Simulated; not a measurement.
A relaxation of cell and atoms of SnGeN2 (Ima2) from a database of computed structures with the program, at the level r2SCAN. The starting cell comes from a relaxation with PBE.

```yaml
crystal:
  lattice:
    - [-2.8551316534, 3.9074265692, 2.578929858]
    - [2.8551316534, -3.9074265692, 2.578929858]
    - [2.8551316534, 3.9074265692, -2.578929858]
  atoms:
    - { symbol: Sn, position: [0.8169078414, 0.4488399196, 0.8680679219] }
    - { symbol: Sn, position: [0.5807719977, 0.9488399196, 0.1319320781] }
    - { symbol: Ge, position: [0.3844087323, 0.5024054222, 0.3820033102] }
    - { symbol: Ge, position: [0.120402112, 0.0024054222, 0.6179966898] }
    - { symbol: "N", position: [0.0405713881, 0.144906102, 0.3956652861] }
    - { symbol: "N", position: [0.7492408159, 0.644906102, 0.6043347139] }
    - { symbol: "N", position: [0.4038495562, 0.9038495562, 0.5] }
    - { symbol: "N", position: [0.4038495562, 0.4038495562, 0.0] }
kpoints:
  mp_grid: { grid: [6, 6, 6] }
hamiltonian:
  xc: r2scan
scf:
  occupations: { method: fermi_dirac, width: 0.02 }
relax:
  f_tol: 0.005
  cell: {}
```

The trajectory has 7 recorded frames, each with positions in Å and forces in eV/Å. Some frames, the last among them, repeat a geometry solved again on a basis re-selected at its cell; pressure is positive in compression.

Step 1: energy 0.0 meV/atom from step 1, largest force component 0.343 eV/Å, pressure -4.81 GPa
```xyz
8
Lattice="-2.8551 3.9074 2.5789 2.8551 -3.9074 2.5789 2.8551 3.9074 -2.5789" Properties=species:S:1:pos:R:3:forces:R:3 pbc="T T T"
Sn    1.4276    4.8301    1.0256    0.0000   -0.3426   -0.2276
Sn    1.4276   -0.9227    3.6045    0.0000    0.3426   -0.2276
Ge    1.4276    1.0316    1.3019    0.0000   -0.0176    0.0275
Ge    1.4276    2.8758   -1.2771    0.0000    0.0176    0.0275
N     1.4276    1.1384   -0.5421    0.0000    0.1294    0.1552
N     1.4276    2.7691    2.0369    0.0000   -0.1294    0.1552
N     2.8551    0.0000    2.0830    0.0000    0.0000    0.0449
N     0.0000    0.0000    2.0830    0.0000    0.0000    0.0449
```

Step 2: energy -7.0 meV/atom from step 1, largest force component 0.198 eV/Å, pressure -0.43 GPa
```xyz
8
Lattice="-2.8319 3.8615 2.5400 2.8319 -3.8615 2.5400 2.8319 3.8615 -2.5400" Properties=species:S:1:pos:R:3:forces:R:3 pbc="T T T"
Sn    1.4159    4.7855    1.0064    0.0000   -0.0653   -0.0258
Sn    1.4159   -0.9241    3.5464    0.0000    0.0653   -0.0258
Ge    1.4159    1.0173    1.2832    0.0000    0.0079   -0.0331
Ge    1.4159    2.8441   -1.2568    0.0000   -0.0079   -0.0331
N     1.4159    1.1100   -0.5482    0.0000    0.1586    0.1982
N     1.4159    2.7515    1.9918    0.0000   -0.1586    0.1982
N     2.8319    0.0000    2.0686    0.0000    0.0000   -0.1394
N     0.0000    0.0000    2.0686    0.0000    0.0000   -0.1394
```

Step 3: energy -7.4 meV/atom from step 1, largest force component 0.195 eV/Å, pressure -0.01 GPa
```xyz
8
Lattice="-2.8277 3.8727 2.5482 2.8277 -3.8727 2.5482 2.8277 3.8727 -2.5482" Properties=species:S:1:pos:R:3:forces:R:3 pbc="T T T"
Sn    1.4138    4.7715    1.0053    0.0000    0.1945    0.0802
Sn    1.4138   -0.8989    3.5535    0.0000   -0.1945    0.0802
Ge    1.4138    1.0210    1.2894    0.0000    0.0470   -0.0579
Ge    1.4138    2.8516   -1.2588    0.0000   -0.0470   -0.0579
N     1.4138    1.1271   -0.5369    0.0000    0.0708    0.0546
N     1.4138    2.7455    2.0113    0.0000   -0.0708    0.0546
N     2.8277    0.0000    2.0644    0.0000    0.0000   -0.0769
N     0.0000    0.0000    2.0644    0.0000    0.0000   -0.0769
```

Step 4: energy -7.8 meV/atom from step 1, largest force component 0.027 eV/Å, pressure -0.09 GPa
```xyz
8
Lattice="-2.8313 3.8622 2.5464 2.8313 -3.8622 2.5464 2.8313 3.8622 -2.5464" Properties=species:S:1:pos:R:3:forces:R:3 pbc="T T T"
Sn    1.4157    4.7730    1.0065    0.0000    0.0222    0.0061
Sn    1.4157   -0.9108    3.5529    0.0000   -0.0222    0.0061
Ge    1.4157    1.0181    1.2874    0.0000    0.0045   -0.0036
Ge    1.4157    2.8441   -1.2590    0.0000   -0.0045   -0.0036
N     1.4157    1.1220   -0.5366    0.0000    0.0271    0.0150
N     1.4157    2.7402    2.0098    0.0000   -0.0271    0.0150
N     2.8313    0.0000    2.0623    0.0000    0.0000   -0.0175
N     0.0000    0.0000    2.0623    0.0000    0.0000   -0.0175
```

Step 5: energy -7.8 meV/atom from step 1, largest force component 0.013 eV/Å, pressure 0.00 GPa
```xyz
8
Lattice="-2.8300 3.8669 2.5430 2.8300 -3.8669 2.5430 2.8300 3.8669 -2.5430" Properties=species:S:1:pos:R:3:forces:R:3 pbc="T T T"
Sn    1.4150    4.7789    1.0071    0.0000   -0.0040   -0.0049
Sn    1.4150   -0.9120    3.5501    0.0000    0.0040   -0.0049
Ge    1.4150    1.0189    1.2859    0.0000    0.0039   -0.0051
Ge    1.4150    2.8480   -1.2571    0.0000   -0.0039   -0.0051
N     1.4150    1.1265   -0.5367    0.0000   -0.0127    0.0063
N     1.4150    2.7404    2.0063    0.0000    0.0127    0.0063
N     2.8300    0.0000    2.0582    0.0000    0.0000    0.0036
N     0.0000    0.0000    2.0582    0.0000    0.0000    0.0036
```

Step 6: energy -7.9 meV/atom from step 1, largest force component 0.003 eV/Å, pressure 0.00 GPa
```xyz
8
Lattice="-2.8298 3.8644 2.5445 2.8298 -3.8644 2.5445 2.8298 3.8644 -2.5445" Properties=species:S:1:pos:R:3:forces:R:3 pbc="T T T"
Sn    1.4149    4.7767    1.0064    0.0000   -0.0012    0.0001
Sn    1.4149   -0.9123    3.5509    0.0000    0.0012    0.0001
Ge    1.4149    1.0188    1.2867    0.0000    0.0002   -0.0017
Ge    1.4149    2.8456   -1.2578    0.0000   -0.0002   -0.0017
N     1.4149    1.1242   -0.5360    0.0000    0.0028   -0.0012
N     1.4149    2.7402    2.0085    0.0000   -0.0028   -0.0012
N     2.8298    0.0000    2.0597    0.0000    0.0000    0.0027
N     0.0000    0.0000    2.0597    0.0000    0.0000    0.0027
```

Step 7: energy -7.7 meV/atom from step 1, largest force component 0.003 eV/Å, pressure 0.00 GPa
```xyz
8
Lattice="-2.8298 3.8644 2.5445 2.8298 -3.8644 2.5445 2.8298 3.8644 -2.5445" Properties=species:S:1:pos:R:3:forces:R:3 pbc="T T T"
Sn    1.4149    4.7767    1.0064    0.0000   -0.0011    0.0001
Sn    1.4149   -0.9123    3.5509    0.0000    0.0011    0.0001
Ge    1.4149    1.0188    1.2867    0.0000    0.0002   -0.0016
Ge    1.4149    2.8456   -1.2578    0.0000   -0.0002   -0.0016
N     1.4149    1.1242   -0.5360    0.0000    0.0028   -0.0012
N     1.4149    2.7402    2.0085    0.0000   -0.0028   -0.0012
N     2.8298    0.0000    2.0597    0.0000    0.0000    0.0027
N     0.0000    0.0000    2.0597    0.0000    0.0000    0.0027
```

The walk took 6 steps, besides SCFs solved again on a fresh basis, and changed the volume by -3.3 %. The last SCF, on a fresh basis, lies 7.7 meV an atom below the first. Final cell: space group Ima2 (No. 46), orthorhombic; conventional cell a = 5.660 Å, b = 7.729 Å, c = 5.089 Å, 13.91 Å³ an atom. Sn has 3 N at 2.25–2.27 Å; Ge has 4 N at 1.83–1.91 Å; N has 2 Ge at 1.83–1.87 Å and 1 Sn at 2.27 Å; N has 2 Ge at 1.91 Å and 2 Sn at 2.25 Å.

Run as `dft run input.yaml --threads 4 --pin off --max-ram 5529MiB --backend cpu --events-out ev --progress --plain --runs-dir out`. It took 63 s on 4 threads of Arm Neoverse V2 (shared host), load about 0.9 per core; peak host memory 0.78 GiB.

(Simulation; spin polarisation is off.)
